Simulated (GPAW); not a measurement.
# Li3BrO (Pm-3m) in GPAW: convergence with plane-wave cutoff (eV)

Aim: find how far plane-wave cutoff (eV) must go before the results for Li3BrO settle, at PBEsol. This setting moves, with any that are tied to it; all else stays.

Everything below comes from runs of GPAW 26.7.0. Logs are shortened: lines on timing, memory, paths and dates and some standing lists are left out, and cuts for length are marked. The log counts tension as positive stress, the text compression.

## Step 1: Starting point

Symmetry: Pm-3m, No. 221, cubic system. The conventional cell has a = 4.056 Å, b = 4.056 Å, c = 4.056 Å, α = 90.00°, β = 90.00°, γ = 90.00°. Br (site symmetry m-3m) has 12 Li at 2.87 Å as nearest neighbours. Around O (site symmetry m-3m) lie 6 Li at 2.03 Å. Li (site symmetry 4/mmm) is surrounded by 2 O at 2.03 Å.

## Step 2: With plane-wave cutoff (eV) 300

run.py reads:

```python
from ase.dft.bandgap import bandgap
from ase.io import read, write
from ase.units import GPa
from gpaw import GPAW, PW, setup_paths

setup_paths.insert(0, '.')

atoms = read('Li3BrO.xyz')

calc = GPAW(mode=PW(300),
            xc='PBEsol',
            kpts={'size': (7, 7, 7), 'gamma': True},
            occupations={'name': 'fermi-dirac', 'width': 0.05},
            nbands=19,
            convergence={'density': 1e-05, 'energy': 1e-05},
            maxiter=100,
            txt='gpaw.txt')
atoms.calc = calc
energy = atoms.get_potential_energy()
forces = atoms.get_forces()
stress = atoms.get_stress()
calc.write('gs.gpw')
write('result.traj', atoms)
print(f'Energy: {energy:.6f} eV')
print('Forces (eV/A):')
print(forces.round(4))
print('Stress (GPa):', (stress / GPa).round(3))
print('Fermi level:', round(calc.get_fermi_level(), 4), 'eV')
print(f'Gap: {bandgap(calc)[0]:.4f} eV, direct: {bandgap(calc, direct=True)[0]:.4f} eV')
```

Li3BrO.xyz reads:

```xyz
5
Lattice="4.0560000000 0.0000000000 0.0000000000 0.0000000000 4.0560000000 0.0000000000 0.0000000000 0.0000000000 4.0560000000" Properties=species:S:1:pos:R:3 pbc="T T T"
Br     2.0280000000      2.0280000000      2.0280000000
O      0.0000000000      0.0000000000      0.0000000000
Li     0.0000000000      0.0000000000      2.0280000000
Li     0.0000000000      2.0280000000      0.0000000000
Li     2.0280000000      0.0000000000      0.0000000000
```

Potentials or basis: PAW data sets generated in the run's folder for this functional, pw.

Launch:

```sh
> gpaw-setup -f PBEsol Br Li O
> OMP_NUM_THREADS=1 python run.py
```

Wall time 8.3 s (1 thread of Arm Neoverse V2, shared host); peak memory 0.14 GiB.

What came out:

```yaml
Free_energy: -14.5998 eV
Pressure: -46.1 GPa
Band_gap_on_the_k_mesh: 3.81 eV, indirect (least direct gap 4.10 eV)
```

## Step 3: With plane-wave cutoff (eV) 350

run.py: that of step 2 with these lines changed.

```diff
@@ -9,3 +9,3 @@
 
-calc = GPAW(mode=PW(300),
+calc = GPAW(mode=PW(350),
             xc='PBEsol',
```

Li3BrO.xyz is that of step 2.

Potentials or basis: PAW data sets generated in the run's folder for this functional, pw.

Launch:

```sh
> gpaw-setup -f PBEsol Br Li O
> OMP_NUM_THREADS=1 python run.py
```

Run time: 8.9 s. Hardware: 1 thread of Arm Neoverse V2, shared host; peak memory 0.14 GiB.

What came out:

```
Free energy            : -18.0187 eV
Pressure               : -31.0 GPa
Band gap on the k mesh : 3.95 eV, indirect (least direct gap 4.33 eV)
```

## Step 4: With plane-wave cutoff (eV) 400

run.py: that of step 3 with these lines changed.

```diff
@@ -9,3 +9,3 @@
 
-calc = GPAW(mode=PW(350),
+calc = GPAW(mode=PW(400),
             xc='PBEsol',
```

Li3BrO.xyz is that of step 3.

Launch:

```sh
> gpaw-setup -f PBEsol Br Li O
> OMP_NUM_THREADS=1 python run.py
```

Run time: 9.1 s. Hardware: 1 thread of Arm Neoverse V2, shared host; peak memory 0.15 GiB.

Results:

| Quantity | Value |
| --- | --- |
| Free energy | -19.8388 eV |
| Pressure | -20.1 GPa |
| Band gap on the k mesh | 3.95 eV, indirect (least direct gap 4.32 eV) |

## Step 5: With plane-wave cutoff (eV) 500

run.py: that of step 4 with these lines changed.

```diff
@@ -9,3 +9,3 @@
 
-calc = GPAW(mode=PW(400),
+calc = GPAW(mode=PW(500),
             xc='PBEsol',
```

Li3BrO.xyz is that of step 4.

Launch:

```sh
> gpaw-setup -f PBEsol Br Li O
> OMP_NUM_THREADS=1 python run.py
```

Wall time 14 s (1 thread of Arm Neoverse V2, shared host); peak memory 0.16 GiB.

What came out:

```yaml
Free_energy: -21.2534 eV
Pressure: -8.9 GPa
Band_gap_on_the_k_mesh: 3.99 eV, indirect (least direct gap 4.36 eV)
```

## Step 6: With plane-wave cutoff (eV) 600

run.py: that of step 5 with these lines changed.

```diff
@@ -9,3 +9,3 @@
 
-calc = GPAW(mode=PW(500),
+calc = GPAW(mode=PW(600),
             xc='PBEsol',
```

Li3BrO.xyz is that of step 5.

Potentials or basis: PAW data sets generated in the run's folder for this functional, pw.

Launch:

```sh
> gpaw-setup -f PBEsol Br Li O
> OMP_NUM_THREADS=1 python run.py
```

Run time: 15 s. Hardware: 1 thread of Arm Neoverse V2, shared host; peak memory 0.17 GiB.

It converged, with:

```
Free energy            : -21.5963 eV
Pressure               : -5.1 GPa
Band gap on the k mesh : 4.00 eV, indirect (least direct gap 4.36 eV)
```

## Step 7: With plane-wave cutoff (eV) 700

run.py: that of step 6 with these lines changed.

```diff
@@ -9,3 +9,3 @@
 
-calc = GPAW(mode=PW(600),
+calc = GPAW(mode=PW(700),
             xc='PBEsol',
```

Li3BrO.xyz is that of step 6.

Launch:

```sh
> gpaw-setup -f PBEsol Br Li O
> OMP_NUM_THREADS=1 python run.py
```

It took 16 s on 1 thread of Arm Neoverse V2, shared host; peak memory 0.18 GiB.

It converged, with:

- Free energy: -21.6690 eV
- Pressure: -4.0 GPa
- Band gap on the k mesh: 4.00 eV, indirect (least direct gap 4.36 eV)

## Step 8: With plane-wave cutoff (eV) 800

run.py: that of step 7 with these lines changed.

```diff
@@ -9,3 +9,3 @@
 
-calc = GPAW(mode=PW(700),
+calc = GPAW(mode=PW(800),
             xc='PBEsol',
```

Li3BrO.xyz is that of step 7.

Launch:

```sh
> gpaw-setup -f PBEsol Br Li O
> OMP_NUM_THREADS=1 python run.py
```

Run time: 22 s. Hardware: 1 thread of Arm Neoverse V2, shared host; peak memory 0.2 GiB.

It converged, with:

```yaml
Free_energy: -21.6808 eV
Pressure: -3.8 GPa
Band_gap_on_the_k_mesh: 4.00 eV, indirect (least direct gap 4.36 eV)
```

## Step 9: With plane-wave cutoff (eV) 1000

run.py: that of step 8 with these lines changed.

```diff
@@ -9,3 +9,3 @@
 
-calc = GPAW(mode=PW(800),
+calc = GPAW(mode=PW(1000),
             xc='PBEsol',
```

Li3BrO.xyz is that of step 8.

Potentials or basis: PAW data sets generated in the run's folder for this functional, pw.

Launch:

```sh
> gpaw-setup -f PBEsol Br Li O
> OMP_NUM_THREADS=1 python run.py
```

Wall time 29 s (1 thread of Arm Neoverse V2, shared host); peak memory 0.23 GiB.

The run converged. Its results:

```
Free energy            : -21.6821 eV
Pressure               : -3.7 GPa
Band gap on the k mesh : 4.00 eV, indirect (least direct gap 4.36 eV)
```

## Step 10: With plane-wave cutoff (eV) 1200

run.py: that of step 9 with these lines changed.

```diff
@@ -9,3 +9,3 @@
 
-calc = GPAW(mode=PW(1000),
+calc = GPAW(mode=PW(1200),
             xc='PBEsol',
```

Li3BrO.xyz is that of step 9.

Potentials or basis: PAW data sets generated in the run's folder for this functional, pw.

Launch:

```sh
> gpaw-setup -f PBEsol Br Li O
> OMP_NUM_THREADS=1 python run.py
```

gpaw.txt:

```text
__  _  _
 | _ |_)|_||  |
 |__||  | ||/\| - 26.7.0

Input parameters:
  mode=PW(ecut=1200.0),
  convergence={'density': 1e-05, 'energy': 1e-05},
  kpts=MonkhorstPack(size=(7, 7, 7), gamma=True),
  maxiter=100,
  nbands=19,
  occupations=Occupations(name='fermi-dirac', width=0.05),
  xc=XC(name='PBEsol')

Diagonalizing LCAO Hamiltonian
Converting LCAO to pw mode
   .---------.
  /|         |
 * |         |
 | |   Br    |
 Li|         |
 | .---------.
 |/i        /
 O----Li---*

Atoms  # Å, Bohr magnetons
|   | symbol |        x |        y |        z |    initial magnetic moments |
|---|--------|----------|----------|----------|-----------------------------|
| 0 |     Br | 2.028000 | 2.028000 | 2.028000 | ( 0.0000,  0.0000,  0.0000) |
| 1 |      O | 0.000000 | 0.000000 | 0.000000 | ( 0.0000,  0.0000,  0.0000) |
| 2 |     Li | 0.000000 | 0.000000 | 2.028000 | ( 0.0000,  0.0000,  0.0000) |
| 3 |     Li | 0.000000 | 2.028000 | 0.000000 | ( 0.0000,  0.0000,  0.0000) |
| 4 |     Li | 2.028000 | 0.000000 | 0.000000 | ( 0.0000,  0.0000,  0.0000) |

Unit cell  # Å
| periodic |        x |        y |        z |  lengths |    angles |
|----------|----------|----------|----------|----------|-----------|
|      yes | 4.056000 | 0.000000 | 0.000000 | 4.056000 | 90.000000 |
|      yes | 0.000000 | 4.056000 | 0.000000 | 4.056000 | 90.000000 |
|      yes | 0.000000 | 0.000000 | 4.056000 | 4.056000 | 90.000000 |

Number of symmetries: 48
Symmetry operations  # r_c * U_cc + t_c -> r_c
|    | kind |            matrix            |
|----|------|------------------------------|
|  0 |  E   |  1, 0, 0,  0, 1, 0,  0, 0, 1 |
|  1 |  σ   |  1, 0, 0,  0, 1, 0,  0, 0,-1 |
|  2 |  σ   |  1, 0, 0,  0, 0, 1,  0, 1, 0 |
|  3 |  C4  |  1, 0, 0,  0, 0, 1,  0,-1, 0 |
|  4 |  C4  |  1, 0, 0,  0, 0,-1,  0, 1, 0 |
|  5 |  σ   |  1, 0, 0,  0, 0,-1,  0,-1, 0 |
|  6 |  σ   |  1, 0, 0,  0,-1, 0,  0, 0, 1 |
|  7 |  C2  |  1, 0, 0,  0,-1, 0,  0, 0,-1 |
|  8 |  σ   |  0, 1, 0,  1, 0, 0,  0, 0, 1 |
|  9 |  C2  |  0, 1, 0,  1, 0, 0,  0, 0,-1 |
| 10 |  C3  |  0, 1, 0,  0, 0, 1,  1, 0, 0 |
| 11 |  S6  |  0, 1, 0,  0, 0, 1, -1, 0, 0 |
| 12 |  S6  |  0, 1, 0,  0, 0,-1,  1, 0, 0 |
| 13 |  C3  |  0, 1, 0,  0, 0,-1, -1, 0, 0 |
| 14 |  C4  |  0, 1, 0, -1, 0, 0,  0, 0, 1 |
| 15 |  S4  |  0, 1, 0, -1, 0, 0,  0, 0,-1 |
| 16 |  C3  |  0, 0, 1,  1, 0, 0,  0, 1, 0 |
| 17 |  S6  |  0, 0, 1,  1, 0, 0,  0,-1, 0 |
| 18 |  σ   |  0, 0, 1,  0, 1, 0,  1, 0, 0 |
| 19 |  C4  |  0, 0, 1,  0, 1, 0, -1, 0, 0 |
| 20 |  C2  |  0, 0, 1,  0,-1, 0,  1, 0, 0 |
| 21 |  S4  |  0, 0, 1,  0,-1, 0, -1, 0, 0 |
| 22 |  S6  |  0, 0, 1, -1, 0, 0,  0, 1, 0 |
| 23 |  C3  |  0, 0, 1, -1, 0, 0,  0,-1, 0 |
| 24 |  S6  |  0, 0,-1,  1, 0, 0,  0, 1, 0 |
| 25 |  C3  |  0, 0,-1,  1, 0, 0,  0,-1, 0 |
| 26 |  C4  |  0, 0,-1,  0, 1, 0,  1, 0, 0 |
| 27 |  σ   |  0, 0,-1,  0, 1, 0, -1, 0, 0 |
| 28 |  S4  |  0, 0,-1,  0,-1, 0,  1, 0, 0 |
| 29 |  C2  |  0, 0,-1,  0,-1, 0, -1, 0, 0 |
| 30 |  C3  |  0, 0,-1, -1, 0, 0,  0, 1, 0 |
| 31 |  S6  |  0, 0,-1, -1, 0, 0,  0,-1, 0 |
| 32 |  C4  |  0,-1, 0,  1, 0, 0,  0, 0, 1 |
| 33 |  S4  |  0,-1, 0,  1, 0, 0,  0, 0,-1 |
| 34 |  S6  |  0,-1, 0,  0, 0, 1,  1, 0, 0 |
| 35 |  C3  |  0,-1, 0,  0, 0, 1, -1, 0, 0 |
| 36 |  C3  |  0,-1, 0,  0, 0,-1,  1, 0, 0 |
| 37 |  S6  |  0,-1, 0,  0, 0,-1, -1, 0, 0 |
| 38 |  σ   |  0,-1, 0, -1, 0, 0,  0, 0, 1 |
| 39 |  C2  |  0,-1, 0, -1, 0, 0,  0, 0,-1 |
| 40 |  σ   | -1, 0, 0,  0, 1, 0,  0, 0, 1 |
| 41 |  C2  | -1, 0, 0,  0, 1, 0,  0, 0,-1 |
| 42 |  C2  | -1, 0, 0,  0, 0, 1,  0, 1, 0 |
| 43 |  S4  | -1, 0, 0,  0, 0, 1,  0,-1, 0 |
| 44 |  S4  | -1, 0, 0,  0, 0,-1,  0, 1, 0 |
| 45 |  C2  | -1, 0, 0,  0, 0,-1,  0,-1, 0 |
| 46 |  C2  | -1, 0, 0,  0,-1, 0,  0, 0, 1 |
[... 92 lines left out ...]
    |    p |        |      18.239 |    0.598 |
    |    d |        |       0.000 |    0.619 |

    Using partial waves for O as LCAO basis

  Li:
    name:    Lithium
    Z:       3.0
    valence: 1
    core:    2
    charge:  0.0  # [|e|]
    compensation charges:
      type: gauss
      rc: 0.33  # [Å]
      lmax: 2
    cutoffs:
      filter: 1.91  # [Å]
      core: 2.55  # [Å]
    projectors
    | kind |    occ | energy [eV] | rcut [Å] |
    |------|--------|-------------|----------|
    |   2s |  1.000 |      -2.822 |    1.058 |
    |   2p |  0.000 |      -1.056 |    1.058 |
    |    s |        |      24.389 |    1.058 |
    |    p |        |      26.155 |    1.058 |
    |    d |        |       0.000 |    1.058 |

    Using partial waves for Li as LCAO basis

Reference energy: -73492.431120  # eV

eigensolver:
  PPCG
  Converge bands: occupied
  niter=2

density mixing:
  MSR1-Mixer
  Pratt-step length: 0.05
  Maximum mixing coefficient: 0.75
  Old densities: 10
  SVD Regularization: 0.005
  Good broyden scale: 1.0
  Trust region scale: 1.0
  Backstep threshold: 4.0
  History deletion threshold: 6.0
  Fourier metric: weight=20.0, sigma=0.015

occupation numbers:
  Fermi-Dirac:
    width: 0.0500  # eV

poisson solver:
  ecut: 9600.0  # eV

xc functional:
  name: PBEsol with 2 nearest neighbor stencil

convergence criteria:
- Maximum integral of absolute [dens]ity change: 1e-05 electrons / valence electron
- Maximum [total energy] change in last 3 cyles: 1e-05 eV / valence electron
- Maximum integral of absolute [eigenst]ate change: 4e-08 eV^2 / valence electron
maximum number of iterations: 100

SCF iterations
|iter     | |      energy | eigst |  dens |
|---------|-|-------------|-------|-------|
|iter:   1| |  -24.578820 | -0.20 |       |
|iter:   2| |  -23.765974 | -1.89 | -0.85 |
|iter:   3| |  -21.751516 | -1.30 | -0.90 |
|iter:   4| |  -21.698316 | -2.38 | -1.26 |
|iter:   5| |  -21.682534 | -3.09 | -1.48 |
|iter:   6| |  -21.682538 | -4.26 | -2.21 |
|iter:   7| |  -21.682710 | -4.72 | -2.63 |
|iter:   8| |  -21.682676 | -5.67 | -3.22 |
|iter:   9| |  -21.682675c| -7.11 | -3.98 |
|iter:  10| |  -21.682675c| -7.84c| -4.70 |
|iter:  11| |  -21.682675c| -8.64c| -5.21c|

Converged in 11 steps
Energy contributions relative to reference atoms: (reference = -73492.431120)

Energy contributions:
  Kinetic:          20.649937
  Coulomb:         -20.976360
  Zero:              0.238996
  External:          0.000000
  Xc:              -21.595249
  Entropy:           0.000000
  Spinorbit:         0.000000
  ----------------------------
  Free energy:     -21.682675
  Extrapolated:    -21.682675

dipole moment: (-16.038044, -16.038044, -16.038044)  # |e|*Ang

Fermi level: 3.602
Eigenvalues  # (at kpt = [0.000, 0.000, 0.000])
| band index |      eig [eV] | occ [0-2] |
|------------|---------------|-----------|
|          0 |       -13.218 |     2.000 |
|          1 |       -12.407 |     2.000 |
|          2 |        -1.025 |     2.000 |
|          3 |        -1.025 |     2.000 |
|          4 |        -1.025 |     2.000 |
|          5 |         1.383 |     2.000 |
[... 8 lines left out ...]
|         14 |        13.363 |     0.000 |
|         15 |        13.363 |     0.000 |
|        ... |               |           |
|         18 |        21.568 |     0.000 |

Gap: 4.001 eV
Transition (v -> c):
  (s=0, k=16, n=7, [0.43, 0.43, 0.00]) -> (s=0, k=0, n=8, [0.00, 0.00, 0.00])
Direct/indirect transitions are different
Direct gap: 4.361 eV
Transition at: (s=0, k=0, n=7, [0.00, 0.00, 0.00])

Forces  # eV/Ang
|       x |       y |       z |
|---------|---------|---------|
| 0.00000 | 0.00000 | 0.00000 |  # Br   0
| 0.00000 | 0.00000 | 0.00000 |  # O    1
| 0.00000 | 0.00000 | 0.00000 |  # Li   2
| 0.00000 | 0.00000 | 0.00000 |  # Li   3
| 0.00000 | 0.00000 | 0.00000 |  # Li   4

Stress tensor  # eV/Ang^3
|        x |        y |        z |
|----------|----------|----------|
| 0.023316 | 0.000000 | 0.000000 |
| 0.000000 | 0.023316 | 0.000000 |
| 0.000000 | 0.000000 | 0.023316 |

# Writing to gs.gpw (mode='')
```

stdout:

```text
Energy: -21.682675 eV
Forces (eV/A):
[[0. 0. 0.]
 [0. 0. 0.]
 [0. 0. 0.]
 [0. 0. 0.]
 [0. 0. 0.]]
Stress (GPa): [3.736 3.736 3.736 0.    0.    0.   ]
Fermi level: 3.6024 eV
Gap: 4.0013 eV, direct: 4.3615 eV
```

Wall time 43 s (1 thread of Arm Neoverse V2, shared host); peak memory 0.27 GiB.

What came out:

| Quantity | Value |
| --- | --- |
| Free energy | -21.6827 eV |
| Pressure | -3.7 GPa |
| Band gap on the k mesh | 4.00 eV, indirect (least direct gap 4.36 eV) |

## Step 11: Summary

| plane-wave cutoff (eV) | energy less the tightest run, at zero smearing (meV/atom) | pressure (GPa) | gap on the mesh (eV) | SCF cycles | CPU time (s) | peak memory (GiB) |
| --- | --- | --- | --- | --- | --- | --- |
| 300 | 1416.57 | -46.15 | 3.811 | 10 | 8.3 | 0.14 |
| 350 | 732.80 | -30.95 | 3.951 | 10 | 8.9 | 0.14 |
| 400 | 368.78 | -20.11 | 3.951 | 11 | 9.1 | 0.15 |
| 500 | 85.86 | -8.93 | 3.991 | 11 | 14 | 0.16 |
| 600 | 17.28 | -5.14 | 4.000 | 11 | 15 | 0.17 |
| 700 | 2.74 | -4.03 | 4.001 | 11 | 16 | 0.18 |
| 800 | 0.38 | -3.77 | 4.001 | 11 | 22 | 0.2 |
| 1000 | 0.11 | -3.73 | 4.001 | 11 | 29 | 0.23 |
| 1200 | 0.00 | -3.74 | 4.001 | 11 | 43 | 0.27 |

Against the tightest run, the energy stays within 1 meV/atom from 800 on; the pressure stays within 0.1 GPa from 800 on; the gap on the mesh stays within 0.01 eV from 600 on. The tightest run that finished is the yardstick and may itself not be fully converged.

Caveats: an odd mesh through Γ misses points on the zone boundary, where band edges often lie.
